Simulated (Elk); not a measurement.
Crystal: NaF (Villiaumite).

```
Na F
1.0
     0.00000    2.32000    2.32000
     2.32000    0.00000    2.32000
     2.32000    2.32000    0.00000
Na F
1 1
Cartesian
  0.0000 0.0000 0.0000
  2.3200 2.3200 2.3200
```

Base run:

```yaml
Program: Elk 11.2.3 (patched build)
Functional: TB-mBJ
Potentials_or_basis: APW+lo
rgkmax: 8
k_mesh: 10 × 10 × 10
Occupations: fermi-dirac, width 0.05 eV
Spin: no spin polarisation
```

Its results: band gap on the k mesh 11.30 eV, direct.

The run is repeated on the same cell with these changes: functional from TB-mBJ to PBE; tasks from [0, 21] to [0]. What comes out?

Band gap on the k mesh 6.28 eV, direct.

Caveats: this is a model potential without an energy functional, so only levels have meaning (some runs).

Not every run made on this cell is shown here.

Wall-clock times with 2 atoms in the input: PBE single point, 5.9 s on 4 threads; TB-mBJ band structure, 57 s on 2 threads. They ran on Arm Neoverse V1. This isn't a like-for-like benchmark. The hosts were shared with other jobs.
